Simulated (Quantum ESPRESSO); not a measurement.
## CeO2 in Quantum ESPRESSO: convergence with k mesh

Crystal: CeO2.

```xyz
3
Lattice="0.0000 2.7037 2.7037 2.7037 0.0000 2.7037 2.7037 2.7037 0.0000" Properties=species:S:1:pos:R:3 pbc="T T T"
Ce    0.0217    0.0165   -0.1210
O     4.0622    4.0869    4.0675
O     1.3431    1.3605    1.3342
```

The cell isn't the ideal one: atoms moved at random, drawn with an rms of 0.05 Å.

| Quantity | Value |
| --- | --- |
| Program | Quantum ESPRESSO 7.5 |
| Task | single point |
| Functional | PBEsol |
| Potentials or basis | JTH 2.0 LDA |
| Cutoff | 680 eV |
| Density cutoff | 4082 eV |
| k mesh | 1 × 1 × 1 |
| Occupations | cold, width 0.05 eV |
| Spin | collinear spin, ferromagnetic start |
| Starting moments | [1.0, 0.0, 0.0] μB |

These are the settings of the first run; the series varies k mesh, with any setting tied to it.

Hardware: 1 thread of Arm Neoverse N1, on a shared host.

**Question.** The values tried are 1 × 1 × 1, 2 × 2 × 2, 3 × 3 × 3, 4 × 4 × 4, 5 × 5 × 5, 6 × 6 × 6, 7 × 7 × 7, loosest first. From which on does the pressure stay within 0.1 GPa of the tightest run that finished?

**Answer.** From 3 × 3 × 3 on.

| k mesh | energy less the tightest run, at zero smearing (meV/atom) | pressure (GPa) | largest force (eV/Å) | gap on the mesh (eV) | SCF cycles | CPU time (s) | peak memory (GiB) |
| --- | --- | --- | --- | --- | --- | --- | --- |
| 1 × 1 × 1 | -1712.59 | -40.30 | 1.270 | 3.320 | 17 | 91 | 0.26 |
| 2 × 2 × 2 | 75.62 | 6.42 | 1.034 | 2.417 | 17 | 110 | 0.27 |
| 3 × 3 × 3 | 1.56 | 3.22 | 0.984 | 2.077 | 21 | 170 | 0.28 |
| 4 × 4 × 4 | 0.11 | 3.25 | 0.995 | 1.961 | 19 | 250 | 0.3 |
| 5 × 5 × 5 | -0.05 | 3.23 | 0.996 | 2.110 | 20 | 380 | 0.33 |
| 6 × 6 × 6 | 0.00 | 3.24 | 0.996 | 2.043 | 19 | 550 | 0.38 |
| 7 × 7 × 7 | timed out after 620 s | - | - | - | - | - | - |

Against the tightest run, the energy stays within 1 meV/atom from 4 × 4 × 4 on; the largest force stays within 0.005 eV/Å from 4 × 4 × 4 on. Not settled before the last step: the gap on the mesh (to 0.01 eV). Meshes of other sizes hit other points, so gaps and Fermi surfaces needn't settle smoothly. The tightest run that finished is the yardstick and may itself not be fully converged.

Caveat, for the tightest run too: the potentials were made for another functional, which shifts forces and pressure; the magnetic or orbital state may not be the lowest; this smearing can shift energies of a crystal with a gap; spin-orbit coupling is left out, which moves the levels of the heavy elements; without U or exact exchange the f levels are misplaced, which can shift volumes. The state reached can hang on the start; a lower one may exist.
